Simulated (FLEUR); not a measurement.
# BW (Cmcm) in FLEUR: further runs

Runs on BW. Level: LDA. Tasks: band structure, equation of state.

Everything below comes from runs of FLEUR MaX-R8.1 (later development tree). Logs are shortened: lines on timing, memory, paths and dates and some standing lists are left out, and cuts for length are marked.

## 1. The crystal as given

Symmetry: Cmcm, No. 63, orthorhombic system. The conventional cell has a = 3.162 Å, b = 8.482 Å, c = 3.095 Å, α = 90.00°, β = 90.00°, γ = 90.00°. W (site symmetry m2m) has 7 B at 2.32 to 2.50 Å as nearest neighbours. B (site symmetry m2m) is surrounded by 2 B at 1.86 Å.

The cell comes from a database or a generator and needn't be the stable form of this composition.

## 2. Band structure, LDA

Input file inp.xml:

```xml
<?xml version="1.0" encoding="UTF-8" standalone="no"?>
<fleurInput fleurInputVersion="0.39">
   <comment>
      BW                                                                                                  
   </comment>
   <calculationSetup>
      <cutoffs Kmax="4.42" Gmax="13.7" GmaxXC="13.7" numbands="0"/>
      <scfLoop itmax="60" minDistance="0.00001" maxIterBroyd="15" imix="Anderson" alpha="0.05" precondParam="0.0" spinf="2.0" sdNocoIR="T"/>
      <coreElectrons ctail="T" frcor="F" kcrel="0" coretail_lmax="0"/>
      <xcFunctional name="vwn" relativisticCorrections="F"/>
      <magnetism jspins="1"/>
      <soc l_soc="F" theta="0.0" phi="0.0" spav="F"/>
      <expertModes spex="0" secvar="F"/>
      <geometryOptimization l_f="F" forcealpha="1.0" forcemix="BFGS" epsdisp="0.00001" epsforce="0.00001"/>
      <ldaU l_linMix="F" mixParam="0.05" spinf="1.0"/>
   </calculationSetup>
   <cell>
      <bzIntegration valenceElectrons="62.0" mode="hist" fermiSmearingEnergy="0.00183747">
         <kPointListSelection listName="default-1"/>
         <!-- k-points included here -->
         <xi:include xmlns:xi="http://www.w3.org/2001/XInclude" href="kpts.xml"> </xi:include>
      </bzIntegration>
      <!-- symmetry operations included here -->
      <xi:include xmlns:xi="http://www.w3.org/2001/XInclude" href="sym.xml"> </xi:include>
      <bulkLattice scale="1.0">
[... 32 lines left out ...]
         <energyParameters s="2" p="2" d="3" f="4"/>
         <lo type="SCLO" l="0" n="2" eDeriv="2"/>
         <lo type="SCLO" l="1" n="2" eDeriv="2"/>
         <lo type="SCLO" l="2" n="3" eDeriv="2"/>
      </species>
   </atomSpecies>
   <atomGroups>
      <atomGroup species="Tungsten (W)">
         <relPos label="                   1">.1446147700 -.1446147700 1.000/4.000</relPos>
         <relPos label="                   2">-.1446147700 .1446147700 -1.000/4.000</relPos>
         <force calculate="T" relaxXYZ="TTT"/>
      </atomGroup>
      <atomGroup species="Boron (B)">
         <relPos label="                   3">.4389781600 -.4389781600 1.000/4.000</relPos>
         <relPos label="                   4">-.4389781600 .4389781600 -1.000/4.000</relPos>
         <force calculate="T" relaxXYZ="TTT"/>
      </atomGroup>
   </atomGroups>
   <output dos="F" band="F" slice="F">
      <checks vchk="F" cdinf="F"/>
      <bandDOS minEnergy="-.5*Htr" maxEnergy="0.5*Htr" sigma="0.015" storeEVData="T"/>
      <vacuumDOS vacdos="F" integ="F" star="F" nstars="0" locx1="0.0" locy1="0.0" locx2="0.0" locy2="0.0" nstm="0" tworkf="0.0"/>
      <unfoldingBand unfoldBand="F" supercellX="1" supercellY="1" supercellZ="1"/>
      <plotting iplot="0" polar="F">
         <plot TwoD="T" vec1="  1.0  0.0  0.0" vec2="  0.0  1.0  0.0" vec3="  0.0  0.0  1.0" zero="  0.0  0.0  0.0" file="plot"/>
      </plotting>
      <chargeDensitySlicing numkpt="0" minEigenval="0.0" maxEigenval="0.0" nnne="0" pallst="F"/>
      <specialOutput eonly="F"/>
      <moessbauerParams electricFieldGradient="T" isomerShift="T" coreHyperfine="T" valenceHyperfine="T"/>
      <magneticCircularDichroism mcd="F" energyLo="-10.0" energyUp="0.0"/>
   </output>
  <!-- We include the file relax.xml here to enable relaxations (see documentation) -->
  <xi:include xmlns:xi="http://www.w3.org/2001/XInclude" href="relax.xml"> <xi:fallback/> </xi:include>
</fleurInput>
```

Input file crystal.txt:

```
BW
&input cartesian=F /
1.5809060600  -4.2411156800  0.0000000000
1.5809060600  4.2411156800  0.0000000000
0.0000000000  0.0000000000  3.0951265000
1.8897261246
1.0 1.0 1.0

4
74 0.1446147700  0.8553852300  0.2500000000
74 0.8553852300  0.1446147700  0.7500000000
5 0.4389781600  0.5610218400  0.2500000000
5 0.5610218400  0.4389781600  0.7500000000

&kpt div1=9 div2=9 div3=9 gamma=T /
```

Input file inp.xml (bands):

```
<?xml version="1.0" encoding="UTF-8" standalone="no"?>
<fleurInput fleurInputVersion="0.39">
   <comment>
      BW                                                                                                  
   </comment>
   <calculationSetup>
      <cutoffs Kmax="4.42" Gmax="13.7" GmaxXC="13.7" numbands="0"/>
      <scfLoop itmax="60" minDistance="0.00001" maxIterBroyd="15" imix="Anderson" alpha="0.05" precondParam="0.0" spinf="2.0" sdNocoIR="T"/>
      <coreElectrons ctail="T" frcor="F" kcrel="0" coretail_lmax="0"/>
      <xcFunctional name="vwn" relativisticCorrections="F"/>
      <magnetism jspins="1"/>
      <soc l_soc="F" theta="0.0" phi="0.0" spav="F"/>
      <expertModes spex="0" secvar="F"/>
      <geometryOptimization l_f="F" forcealpha="1.0" forcemix="BFGS" epsdisp="0.00001" epsforce="0.00001"/>
      <ldaU l_linMix="F" mixParam="0.05" spinf="1.0"/>
   </calculationSetup>
   <cell>
      <bzIntegration valenceElectrons="62.0" mode="hist" fermiSmearingEnergy="0.00183747">
         <kPointListSelection listName="path-1"/>
         <!-- k-points included here -->
         <xi:include xmlns:xi="http://www.w3.org/2001/XInclude" href="kpts.xml"> </xi:include>
      </bzIntegration>
      <!-- symmetry operations included here -->
      <xi:include xmlns:xi="http://www.w3.org/2001/XInclude" href="sym.xml"> </xi:include>
      <bulkLattice scale="1.0">
[... 31 lines left out ...]
         </electronConfig>
         <energyParameters s="2" p="2" d="3" f="4"/>
         <lo type="SCLO" l="0" n="2" eDeriv="2"/>
         <lo type="SCLO" l="1" n="2" eDeriv="2"/>
         <lo type="SCLO" l="2" n="3" eDeriv="2"/>
      </species>
   </atomSpecies>
   <atomGroups>
      <atomGroup species="Tungsten (W)">
         <relPos label="                   1">.1446147700 -.1446147700 1.000/4.000</relPos>
         <relPos label="                   2">-.1446147700 .1446147700 -1.000/4.000</relPos>
         <force calculate="T" relaxXYZ="TTT"/>
      </atomGroup>
      <atomGroup species="Boron (B)">
         <relPos label="                   3">.4389781600 -.4389781600 1.000/4.000</relPos>
         <relPos label="                   4">-.4389781600 .4389781600 -1.000/4.000</relPos>
         <force calculate="T" relaxXYZ="TTT"/>
      </atomGroup>
   </atomGroups>
   <output dos="F" band="T" slice="F">
      <checks vchk="F" cdinf="F"/>
      <bandDOS minEnergy="-.5*Htr" maxEnergy="0.5*Htr" sigma="0.015" storeEVData="T"/>
      <vacuumDOS vacdos="F" integ="F" star="F" nstars="0" locx1="0.0" locy1="0.0" locx2="0.0" locy2="0.0" nstm="0" tworkf="0.0"/>
      <unfoldingBand unfoldBand="F" supercellX="1" supercellY="1" supercellZ="1"/>
      <plotting iplot="0" polar="F">
         <plot TwoD="T" vec1="  1.0  0.0  0.0" vec2="  0.0  1.0  0.0" vec3="  0.0  0.0  1.0" zero="  0.0  0.0  0.0" file="plot"/>
      </plotting>
      <chargeDensitySlicing numkpt="0" minEigenval="0.0" maxEigenval="0.0" nnne="0" pallst="F"/>
      <specialOutput eonly="F"/>
      <moessbauerParams electricFieldGradient="T" isomerShift="T" coreHyperfine="T" valenceHyperfine="T"/>
      <magneticCircularDichroism mcd="F" energyLo="-10.0" energyUp="0.0"/>
   </output>
  <!-- We include the file relax.xml here to enable relaxations (see documentation) -->
  <xi:include xmlns:xi="http://www.w3.org/2001/XInclude" href="relax.xml"> <xi:fallback/> </xi:include>
</fleurInput>
```

Potentials or basis: all-electron, FLAPW.

Command:

```sh
> inpgen -f crystal.txt -profile fastHighL
> # inp.xml edited to the form shown
> fleur_MPI
> fleur_MPI   # second run, on inp.xml (bands)
```

Standard output:

```text
Welcome to FLEUR        (www.flapw.de)
      MaX-Release 8.1          (www.max-centre.eu)

 ========== k-point set info ==========
 Selected k-point list: default-1
 k-point list type: mesh
 9 x 9 x 9
 Number of k points: 125

 ------------Calculation Setup---------------------------
 Number of MPI-tasks      :            1
 Number of PE/node        :            1
 Number of OMP-threads    :            1
 Most efficient MPI parallelization for:
           1           5          25         125
 Additional eigenvalue parallelization possible
 Number of basis functions:          534
 Approximate size of matrices (H+S) per k-point:         0.004 GB
 --------------------------------------------------------
Nuclear radius smaller than smallest radial mesh point for atom type 2 -- skipping its core isomer shift
Nuclear radius smaller than smallest radial mesh point for atom type 2 -- skipping its isomer shift
 Iteration:     1   Distance:      19.24438451 me/bohr^3
Nuclear radius smaller than smallest radial mesh point for atom type 2 -- skipping its core isomer shift
Nuclear radius smaller than smallest radial mesh point for atom type 2 -- skipping its isomer shift
 Iteration:     2   Distance:      16.46379256 me/bohr^3
Nuclear radius smaller than smallest radial mesh point for atom type 2 -- skipping its core isomer shift
Nuclear radius smaller than smallest radial mesh point for atom type 2 -- skipping its isomer shift
 Iteration:     3   Distance:       7.60908191 me/bohr^3
Nuclear radius smaller than smallest radial mesh point for atom type 2 -- skipping its core isomer shift
Nuclear radius smaller than smallest radial mesh point for atom type 2 -- skipping its isomer shift
 Iteration:     4   Distance:       3.94254469 me/bohr^3
Nuclear radius smaller than smallest radial mesh point for atom type 2 -- skipping its core isomer shift
Nuclear radius smaller than smallest radial mesh point for atom type 2 -- skipping its isomer shift
 Iteration:     5   Distance:       2.03717711 me/bohr^3
Nuclear radius smaller than smallest radial mesh point for atom type 2 -- skipping its core isomer shift
Nuclear radius smaller than smallest radial mesh point for atom type 2 -- skipping its isomer shift
 Iteration:     6   Distance:       0.38150364 me/bohr^3
Nuclear radius smaller than smallest radial mesh point for atom type 2 -- skipping its core isomer shift
Nuclear radius smaller than smallest radial mesh point for atom type 2 -- skipping its isomer shift
 Iteration:     7   Distance:       0.25210201 me/bohr^3
Nuclear radius smaller than smallest radial mesh point for atom type 2 -- skipping its core isomer shift
Nuclear radius smaller than smallest radial mesh point for atom type 2 -- skipping its isomer shift
 Iteration:     8   Distance:       0.05315711 me/bohr^3
Nuclear radius smaller than smallest radial mesh point for atom type 2 -- skipping its core isomer shift
Nuclear radius smaller than smallest radial mesh point for atom type 2 -- skipping its isomer shift
 Iteration:     9   Distance:       0.03805384 me/bohr^3
Nuclear radius smaller than smallest radial mesh point for atom type 2 -- skipping its core isomer shift
Nuclear radius smaller than smallest radial mesh point for atom type 2 -- skipping its isomer shift
 Iteration:    10   Distance:       0.01194906 me/bohr^3
Nuclear radius smaller than smallest radial mesh point for atom type 2 -- skipping its core isomer shift
Nuclear radius smaller than smallest radial mesh point for atom type 2 -- skipping its isomer shift
 Iteration:    11   Distance:       0.00227052 me/bohr^3
Nuclear radius smaller than smallest radial mesh point for atom type 2 -- skipping its core isomer shift
Nuclear radius smaller than smallest radial mesh point for atom type 2 -- skipping its isomer shift
 Iteration:    12   Distance:       0.00157056 me/bohr^3
Nuclear radius smaller than smallest radial mesh point for atom type 2 -- skipping its core isomer shift
Nuclear radius smaller than smallest radial mesh point for atom type 2 -- skipping its isomer shift
 Iteration:    13   Distance:       0.00028330 me/bohr^3
Nuclear radius smaller than smallest radial mesh point for atom type 2 -- skipping its core isomer shift
Nuclear radius smaller than smallest radial mesh point for atom type 2 -- skipping its isomer shift
 Iteration:    14   Distance:       0.00005457 me/bohr^3
Nuclear radius smaller than smallest radial mesh point for atom type 2 -- skipping its core isomer shift
Nuclear radius smaller than smallest radial mesh point for atom type 2 -- skipping its isomer shift
 Iteration:    15   Distance:       0.00004354 me/bohr^3
Nuclear radius smaller than smallest radial mesh point for atom type 2 -- skipping its core isomer shift
Nuclear radius smaller than smallest radial mesh point for atom type 2 -- skipping its isomer shift
 Iteration:    16   Distance:       0.00003950 me/bohr^3
Nuclear radius smaller than smallest radial mesh point for atom type 2 -- skipping its core isomer shift
Nuclear radius smaller than smallest radial mesh point for atom type 2 -- skipping its isomer shift
 Iteration:    17   Distance:       0.00002519 me/bohr^3
Nuclear radius smaller than smallest radial mesh point for atom type 2 -- skipping its core isomer shift
Nuclear radius smaller than smallest radial mesh point for atom type 2 -- skipping its isomer shift
 Iteration:    18   Distance:       0.00000459 me/bohr^3

 ********************************************************************
 Run finished successfully
 Stop message:
   all done
 ********************************************************************
```

Wall time 3.6 min (1 thread of Arm Neoverse V2, shared host); peak memory 0.1 GiB.

What came out:

| Quantity | Value |
| --- | --- |
| Free energy | -880637.5213 eV |
| Band gap along the path | none (metal or under the smearing width) |
| Valence electrons inside the program's atomic spheres | W 25.99; B 1.66 (radii W 2.44, B 1.63 bohr) |

Levels at the corners of the path, in eV from the Fermi level:
| point | band 27 | band 28 | band 29 | band 30 | band 31 | band 32 | band 33 | band 34 | band 35 | band 36 |
| --- | --- | --- | --- | --- | --- | --- | --- | --- | --- | --- |
| Γ | -4.69 | -4.55 | -2.82 | -1.32 | -0.74 | -0.04 | 1.12 | 1.14 | 2.21 | 3.98 |
| X | -5.27 | -4.00 | -2.51 | -2.49 | -1.55 | -0.70 | 1.34 | 2.28 | 2.38 | 3.93 |
| S | -5.25 | -4.37 | -3.13 | -2.43 | -0.68 | -0.08 | 1.34 | 1.41 | 2.33 | 3.57 |
| R | -5.18 | -5.18 | -3.13 | -3.13 | 2.17 | 2.17 | 2.72 | 2.72 | 5.62 | 5.62 |
| A | -5.06 | -5.06 | -2.94 | -2.94 | 1.52 | 1.52 | 2.60 | 2.60 | 5.31 | 5.31 |
| Z | -5.18 | -5.18 | -3.76 | -3.76 | 2.13 | 2.13 | 2.36 | 2.36 | 3.26 | 3.26 |
| Γ | -4.69 | -4.55 | -2.82 | -1.32 | -0.74 | -0.04 | 1.12 | 1.14 | 2.21 | 3.98 |
| Y | -4.74 | -4.72 | -3.63 | -0.69 | -0.24 | 0.80 | 0.91 | 2.03 | 2.07 | 3.39 |
| X1 | -5.27 | -4.00 | -2.51 | -2.49 | -1.55 | -0.70 | 1.34 | 2.28 | 2.38 | 3.93 |
| A1 | -5.06 | -5.06 | -2.94 | -2.94 | 1.52 | 1.52 | 2.60 | 2.60 | 5.31 | 5.31 |
| T | -3.96 | -3.96 | -3.34 | -3.34 | -1.17 | -1.17 | -0.01 | -0.01 | 2.46 | 2.46 |
| Y | -4.74 | -4.72 | -3.63 | -0.69 | -0.24 | 0.80 | 0.91 | 2.03 | 2.07 | 3.39 |
| Z | -5.18 | -5.18 | -3.76 | -3.76 | 2.13 | 2.13 | 2.36 | 2.36 | 3.26 | 3.26 |
| T | -3.96 | -3.96 | -3.34 | -3.34 | -1.17 | -1.17 | -0.01 | -0.01 | 2.46 | 2.46 |

Core levels (eV from the Fermi level):
| atom | levels |
| --- | --- |
| 1 W | 1s1/2 -69337.6, 2s1/2 -11957.1, 2p1/2 -11437.0, 2p3/2 -10085.6, 3s1/2 -2749.7, 3p1/2 -2517.8, 3p3/2 -2225.6, 4s1/2 -563.0, 3d3/2 -1834.0, 3d5/2 -1770.4, 4p1/2 -466.8, 4p3/2 -398.9, 4d3/2 -240.7, 4d5/2 -228.2 |
| 2 W | 1s1/2 -69337.6, 2s1/2 -11957.1, 2p1/2 -11437.0, 2p3/2 -10085.6, 3s1/2 -2749.7, 3p1/2 -2517.8, 3p3/2 -2225.6, 4s1/2 -563.0, 3d3/2 -1834.0, 3d5/2 -1770.4, 4p1/2 -466.8, 4p3/2 -398.9, 4d3/2 -240.7, 4d5/2 -228.2 |
| 3 B | 1s1/2 -172.2 |
| 4 B | 1s1/2 -172.2 |

Caveat: spin-orbit coupling is left out, which moves the levels of the heavy elements.

## 3. Equation of state, LDA, 9.75 Å³/atom (volume scaled by 0.94)

Changes to inp.xml since step 2:

```diff
@@ -6,3 +6,3 @@
    <calculationSetup>
-      <cutoffs Kmax="4.42" Gmax="13.7" GmaxXC="13.7" numbands="0"/>
+      <cutoffs Kmax="4.56" Gmax="14.1" GmaxXC="14.1" numbands="0"/>
       <scfLoop itmax="60" minDistance="0.00001" maxIterBroyd="15" imix="Anderson" alpha="0.05" precondParam="0.0" spinf="2.0" sdNocoIR="T"/>
@@ -24,3 +24,3 @@
       <xi:include xmlns:xi="http://www.w3.org/2001/XInclude" href="sym.xml"> </xi:include>
-      <bulkLattice scale="1.0">
+      <bulkLattice scale="0.9795861087">
          <bravaisMatrix>
@@ -34,3 +34,3 @@
       <species name="Tungsten (W)" element="W" atomicNumber="74">
-         <mtSphere radius="2.44" gridPoints="807" logIncrement="0.016"/>
+         <mtSphere radius="2.36" gridPoints="807" logIncrement="0.016"/>
          <atomicCutoffs lmax="10" lnonsphr="10"/>
@@ -49,3 +49,3 @@
       <species name="Boron (B)" element="B" atomicNumber="5">
-         <mtSphere radius="1.63" gridPoints="539" logIncrement="0.019"/>
+         <mtSphere radius="1.58" gridPoints="539" logIncrement="0.019"/>
          <atomicCutoffs lmax="8" lnonsphr="8"/>
```

Potentials or basis: all-electron, FLAPW.

Command:

```sh
> inpgen -f crystal.txt -profile fastHighL
> # inp.xml edited to the form shown
> fleur_MPI
```

Wall time 3.7 min (1 thread of Arm Neoverse V2, shared host); peak memory 0.1 GiB.

It converged, with:

```yaml
Free_energy: -880637.5061 eV
Band_gap_on_the_k_mesh: none (metal or under the smearing width)
Valence_electrons_inside_the_program's_atomic_spheres: W 25.80; B 1.60 (radii W 2.36, B 1.58 bohr)
```

## 4. Equation of state, LDA, 9.96 Å³/atom (volume scaled by 0.96)

Changes to inp.xml since step 3:

```diff
@@ -24,3 +24,3 @@
       <xi:include xmlns:xi="http://www.w3.org/2001/XInclude" href="sym.xml"> </xi:include>
-      <bulkLattice scale="0.9795861087">
+      <bulkLattice scale="0.9864848297">
          <bravaisMatrix>
```

Command:

```sh
> inpgen -f crystal.txt -profile fastHighL
> # inp.xml edited to the form shown
> fleur_MPI
```

Wall time 3.8 min (1 thread of Arm Neoverse V2, shared host); peak memory 0.1 GiB.

Results (log left out):

```
Free energy                                           : -880637.5522 eV
Band gap on the k mesh                                : none (metal or under the smearing width)
Valence electrons inside the program's atomic spheres : W 25.75; B 1.57 (radii W 2.36, B 1.58 bohr)
```

## 5. Equation of state, LDA, 10.38 Å³/atom

Changes to inp.xml since step 4:

```diff
@@ -24,3 +24,3 @@
       <xi:include xmlns:xi="http://www.w3.org/2001/XInclude" href="sym.xml"> </xi:include>
-      <bulkLattice scale="0.9864848297">
+      <bulkLattice scale="1.0000000000">
          <bravaisMatrix>
```

Command:

```sh
> inpgen -f crystal.txt -profile fastHighL
> # inp.xml edited to the form shown
> fleur_MPI
```

Wall time 4 min (1 thread of Arm Neoverse V2, shared host); peak memory 0.1 GiB.

It converged, with:

```
Free energy                                           : -880637.5212 eV
Band gap on the k mesh                                : none (metal or under the smearing width)
Valence electrons inside the program's atomic spheres : W 25.66; B 1.53 (radii W 2.36, B 1.58 bohr)
```

## 6. Equation of state, LDA, 10.79 Å³/atom (volume scaled by 1.04)

Changes to inp.xml since step 5:

```diff
@@ -24,3 +24,3 @@
       <xi:include xmlns:xi="http://www.w3.org/2001/XInclude" href="sym.xml"> </xi:include>
-      <bulkLattice scale="1.0000000000">
+      <bulkLattice scale="1.0131594038">
          <bravaisMatrix>
```

Potentials or basis: all-electron, FLAPW.

Command:

```sh
> inpgen -f crystal.txt -profile fastHighL
> # inp.xml edited to the form shown
> fleur_MPI
```

Run time: 4.2 min. Hardware: 1 thread of Arm Neoverse V2, shared host; peak memory 0.1 GiB.

It converged, with:

- Free energy: -880637.3522 eV
- Band gap on the k mesh: none (metal or under the smearing width)
- Valence electrons inside the program's atomic spheres: W 25.58; B 1.49 (radii W 2.36, B 1.58 bohr)

## 7. Equation of state, LDA, 11.00 Å³/atom (volume scaled by 1.06)

Changes to inp.xml since step 6:

```diff
@@ -24,3 +24,3 @@
       <xi:include xmlns:xi="http://www.w3.org/2001/XInclude" href="sym.xml"> </xi:include>
-      <bulkLattice scale="1.0131594038">
+      <bulkLattice scale="1.0196128224">
          <bravaisMatrix>
```

Command:

```sh
> inpgen -f crystal.txt -profile fastHighL
> # inp.xml edited to the form shown
> fleur_MPI
```

It took 4.3 min on 1 thread of Arm Neoverse V2, shared host; peak memory 0.11 GiB.

The run converged. Its results:

* Free energy: -880637.2244 eV
* Band gap on the k mesh: none (metal or under the smearing width)
* Valence electrons inside the program's atomic spheres: W 25.55; B 1.47 (radii W 2.36, B 1.58 bohr)

## 8. Equation of state, LDA

Potentials or basis: all-electron, FLAPW.

This step only gathers the single runs of the series.

What came out:

- Equilibrium volume: 10.08 Å³/atom
- Bulk modulus at fixed shape and positions: 374 GPa
- Pressure derivative of the bulk modulus: 4.1 (rough: it moves with the points fitted)

Energy against volume, from the lowest point:
| volume (Å³/atom) | energy (meV/atom) |
| --- | --- |
| 9.754 | 11.53 |
| 9.961 | 0.00 |
| 10.376 | 7.75 |
| 10.791 | 49.98 |
| 10.999 | 81.94 |

Caveat: the cell was scaled at fixed shape and fractional positions, which overstates the stiffness of a crystal with free parameters, most of all of layers and chains. Spin-orbit coupling is left out, which matters for the levels of W.
